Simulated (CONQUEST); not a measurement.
CaMg2Bi2 under changes of volume

One of the cells (29.761 Å³/atom); the others are scaled copies at fixed shape and fractional positions:

```xyz
10
Lattice="4.7300 0.0000 0.0000 0.0000 7.6800 0.0000 0.0000 0.0000 8.1926" Properties=species:S:1:pos:R:3 pbc="T T T"
Bi    0.0000    5.8199    2.7309
Bi    2.3650    5.8199    6.8272
Bi    0.0000    1.8601    5.4617
Bi    2.3650    1.8601    1.3654
Ca    0.0000    0.0000    0.0000
Ca    2.3650    0.0000    4.0963
Mg    0.0000    2.8424    2.7309
Mg    2.3650    2.8424    6.8272
Mg    0.0000    4.8376    5.4617
Mg    2.3650    4.8376    1.3654
```

```yaml
Program: CONQUEST 1.3
Functional: PBE
Potentials_or_basis: PseudoDojo NC PBE, SZ, grid of 48 × 72 × 80 points
k_mesh: 6 × 4 × 4
Occupations: fermi-dirac, width 0.05 eV
Spin: no spin polarisation
```

```csv
volume (Å³/atom),energy over the lowest point (meV/atom),pressure (GPa),largest force (eV/Å)
27.975,132.03,9.3,0.785
28.570,100.02,8.0,0.795
29.166,72.52,6.8,0.810
29.761,49.22,5.7,0.831
30.356,29.65,4.9,0.856
30.951,?,?,?
31.546,0.00,3.2,0.918
```

Problem. What does the run at 30.951 Å³/atom give?

Solution. Energy over the lowest point 13.31 meV/atom; pressure 4.0 GPa; largest force 0.886 eV/Å.

Worked out: A Birch-Murnaghan fit of order 3 (a polynomial in V^(-2/3)) to the other rows has no minimum within the range. It gives 13.34 meV/atom at 30.951 Å³/atom, against the run's 13.31, and -dE/dV = 4.0 GPa, against 4.0.

Energies are extrapolated to zero smearing.

Caveats: the atomic basis is small; the basis of atomic orbitals isn't converged, which shifts pressures, moduli and gaps.

Timing: 7 timed runs behind this (PBE equation of state) needed 52 to 68 s of wall time each (median 58 s), on one thread of Intel Xeon Platinum 8488C (Sapphire Rapids). Launch command: `OMP_NUM_THREADS=1 Conquest`. The hosts were shared with other jobs.
